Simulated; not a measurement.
LDA, PBE, PBEsol and r²SCAN on AgF

```
Ag F
1.0
     0.00000    2.46000    2.46000
     2.46000    0.00000    2.46000
     2.46000    2.46000    0.00000
Ag F
1 1
Cartesian
  0.0000 0.0000 0.0000
  2.4600 2.4600 2.4600
```

Atom numbers follow the list: Ag1, F2.

The cell is COD entry 1010042, as deposited and not checked against the literature; nothing was relaxed. It is an old determination, and later ones may differ.

One fixed cell is solved with several functionals by all-electron LAPW, scalar-relativistically. A positive pressure means that the functional wants a larger cell.

The runs use a Γ-centred 11×11×11 k mesh, Fermi–Dirac smearing of 0.02 eV, basis error target 1 meV/atom, no spin polarisation.

Q: Order the settings by the pressure that they give at this fixed cell, lowest first.
A. LDA
B. r²SCAN
C. PBE
D. PBEsol

A: A (-6.21 GPa), D (-1.46 GPa), B (0.03 GPa), C (4.21 GPa).

```json
{"setting": "PBE", "P (GPa)": "4.21", "lowest level at Γ above −25 eV, from the valence-band top or, without a gap, the Fermi level (eV)": "-22.26"}
{"setting": "LDA", "P (GPa)": "-6.21", "lowest level at Γ above −25 eV, from the valence-band top or, without a gap, the Fermi level (eV)": "-21.90"}
{"setting": "PBEsol", "P (GPa)": "-1.46", "lowest level at Γ above −25 eV, from the valence-band top or, without a gap, the Fermi level (eV)": "-22.15"}
{"setting": "r²SCAN", "P (GPa)": "0.03", "lowest level at Γ above −25 eV, from the valence-band top or, without a gap, the Fermi level (eV)": "-23.58"}
```

Time and hardware: 4 timed runs behind this (inputs of 2 atoms) took 11 to 20 s of wall time each, on one thread of Intel Xeon Platinum 8259CL (Skylake/Cascade Lake), where recorded. Launch command of the longest: `dft run input.yaml --threads 1 --pin off --max-ram 2048MiB --backend cpu --events-out ev --progress --plain --runs-dir out`. Some hosts were shared with other jobs. The program was a development build.
